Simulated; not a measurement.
## AlGaN$_{2}$ (P-4m2), frozen normal mode

Theory: DFT r2SCAN, scalar-relativistic, plane waves, PAW. Cutoff 500 eV, Γ-centred 8×8×6 k-points, Gaussian smearing of 0.05 eV. No spin polarisation. Energies are free energies at this smearing, counted from the undisturbed cell; pressure is positive in compression.

Reference structure (relaxed at this level; it needn't be the usual structure):

```
Al Ga N
1.0
     3.13853    0.00000    0.00000
     0.00000    3.13853    0.00000
     0.00000    0.00000    4.42236
Al Ga N
1 1 2
Direct
  0.50000 0.50000 0.50000
  0.00000 0.00000 0.00000
  0.50000 0.00000 0.73908
  0.00000 0.50000 0.26092
```

A zone-centre mode of this cell is frozen in: each atom moves by x times its row below, so x is the largest displacement.
```
atom ux uy uz
 Al1  -0.005  -0.175  0.000
 Ga2  -0.004  -0.139  0.000
  N3   0.027   0.027  0.000
  N4   0.001   1.000  0.000
```

```
  x (Å)  ΔE (meV/cell)
-0.3000          978.8
-0.1500          232.2
 0.0000            0.0
 0.0375           14.3
 0.0750           57.2
 0.1125          129.6
 0.1875          366.6
 0.2250          534.4
 0.2625          737.7
```

Predict the gap on the mesh (eV) at each point.

| x (Å) | gap on the mesh (eV) |
| --- | --- |
| -0.3000 | 2.73 |
| -0.1500 | 3.11 |
| 0.0000 | 3.37 |
| 0.0375 | 3.34 |
| 0.0750 | 3.28 |
| 0.1125 | 3.20 |
| 0.1875 | 3.02 |
| 0.2250 | 2.92 |
| 0.2625 | 2.83 |

Timing: 9 of the runs behind this (r2SCAN single point; inputs of 4 atoms) took 15 to 25 s of wall time each (median 16 s), on 1 to 2 threads of Intel Xeon Platinum 8259CL (Skylake/Cascade Lake) or Intel Xeon at 2.5 GHz (Skylake/Cascade Lake). The hosts were shared with other jobs. The program was a development build.
